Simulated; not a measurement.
The calculation used DFT PBE, scalar-relativistic, plane waves, PAW. All cells share a 420 eV cutoff and Γ-centred k meshes spaced at most about 0.3 Å⁻¹ (2π included). No spin polarisation.

Temperature and zero-point effects are left out.

Task: Which of these relaxed structures of KI is the lowest in energy?
A.

```xyz
2
Lattice="4.8916 0.0000 0.0000 -2.4458 4.2362 0.0000 0.0000 0.0000 4.4979" Properties=species:S:1:pos:R:3 pbc="T T T"
K     0.0000    0.0000    0.0000
I     2.4458    1.4121    2.2489
```

B.

```xyz
4
Lattice="4.9703 0.0000 0.0000 -2.4851 4.3044 0.0000 0.0000 0.0000 8.6790" Properties=species:S:1:pos:R:3 pbc="T T T"
K     0.0000    0.0000    0.0000
K     0.0000    0.0000    4.3395
I     2.4851    1.4348    6.5092
I     0.0000    2.8696    2.1697
```

C.

```xyz
2
Lattice="0.0000 3.5891 3.5891 3.5891 0.0000 3.5891 3.5891 3.5891 0.0000" Properties=species:S:1:pos:R:3 pbc="T T T"
K     0.0000    0.0000    0.0000
I     3.5891    3.5891    3.5891
```

D.

```xyz
2
Lattice="4.3400 0.0000 0.0000 0.0000 4.3400 0.0000 0.0000 0.0000 4.3400" Properties=species:S:1:pos:R:3 pbc="T T T"
K     0.0000    0.0000    0.0000
I     2.1700    2.1700    2.1700
```

Result: C. The next of these, B, lies 19 meV/atom higher. Forms: C rock salt type, Fm-3m; B nickel arsenide type, P6_3/mmc; A tungsten carbide type, P-6m2; D caesium chloride type, Pm-3m. Counting I atoms around K (those within 1.25 times the shortest such distance or 1.15 times the sum of covalent radii): C has K 6; B has K 6; A has K 6; D has K 8. Origin: A, invented; B, reached from a Materials Project cell (its symmetry changed), among other starts; C, reached from a cell as deposited in COD, among other starts; D, reached from a Materials Project cell, among other starts.

These runs have no spin–orbit coupling, which can matter for I. Cells relaxed within their symmetry can be saddle points. Some types were kept out of the candidates beforehand, so the set may lack a known form.
